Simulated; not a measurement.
AlN: from supercell energies to defect levels (F interstitial)

Theory: DFT PBE, scalar-relativistic, plane waves, PAW. Run with 420 eV cutoff, 2×2×2 k-mesh, Gaussian smearing of 0.01 eV, collinear spin in charge 0 alone.

Host crystal, relaxed:

```xyz
4
Lattice="3.1302 0.0000 0.0000 -1.5651 2.7108 0.0000 0.0000 0.0000 5.0180" Properties=species:S:1:pos:R:3 pbc="T T T"
Al    1.5651    0.9036    2.5052
Al    0.0000    1.8072    5.0142
N     1.5651    0.9036    4.4197
N     0.0000    1.8072    1.9107
```

The F interstitial was set at (0.000, 0.000, 0.208) of the host cell, in a supercell of 48 sites (511 Å³), relaxed at fixed cell in each charge q. The host's Kohn–Sham gap is 4.03 eV and its static dielectric constant 8.8 (mean). For each charge: the supercell's free energy over the neutral one with q electrons exchanged at the valence band top, F(q) − F(0) + qE_v; the image-charge term; and the term that aligns the potential far from the defect with the host's.

| q | F(q) − F(0) + qE_v (eV) | image charge (eV) | alignment (eV) |
| --- | --- | --- | --- |
| 0 | 0.000 | 0.000 | 0.000 |
| -1 | 0.108 | 0.291 | -0.245 |

Add the terms and find the levels between neighbouring charges, ε(q/q′) = [A(q′) − A(q)]/(q − q′), with and without the two corrections.

A(q): 0.000 eV for 0, 0.154 eV for -1.
```csv
level,corrected (eV over E_v),uncorrected (eV)
(0/-1),0.15,0.11
```

As a check, a point charge in a simple cubic cell of this volume has q²αe²/(2εL) = 0.290 q² eV (e² = 14.40 eV Å, α = 2.837, L = 7.99 Å); the shape of the real cell and the anisotropy of ε can change it somewhat. The term grows as q², so it pushes donor levels down and acceptor levels up.

Which of these charges is lowest with the Fermi level at the valence band top, at mid-gap and at the conduction band bottom?

The line A(q) + qE_F that lies lowest gives the charge: 0 at E_F = 0.00 eV, -1 at E_F = 2.02 eV, -1 at E_F = 4.03 eV. In charge 0 the cell has partly filled levels, from a carrier spread over the host's bands, a defect level that the small cell broadens into a band, or a degenerate defect level that the symmetric start can't split, so the levels beside it are doubtful. Charges beyond those computed could lie lower near the band edges.

The neutral defect forms at 1.42 eV with atoms taken from and returned to the elements. What are the formation energies at those three Fermi levels, and what share of sites would hold the defect at 1200 K with E_F at mid-gap, if the host still stood at that temperature?

E_f = E_f(0) + A(q) + qE_F = 1.42, -0.44, -2.46 eV. With E_f this low the dilute formula fails: the defect would form in large numbers and pin the Fermi level, or these chemical potentials lie outside the host's range of stability. This is the F-rich limit; a poorer supply of F, or a competing compound of it, raises E_f. The small cell and the narrow Kohn–Sham gap leave errors of tenths of an eV or more.

Cost: 6 of the runs behind this took 1.9 s to 1.9 min of wall time each (median 5.2 s), on 1 to 4 threads of Arm Neoverse V2 (where recorded). Among them: PBE single point (48 atoms), 6.5 s on 4 threads; PBE relaxation (2 runs, 49 atoms), 26 s to 1.9 min each on 4 threads. Launch command of the longest: `dft run input.yaml --threads 4 --pin off --max-ram 8192MiB --backend cpu --events-out ev --progress --plain --runs-dir out`. This isn't a like-for-like benchmark. Some machines were shared with other jobs. The program was a development build.
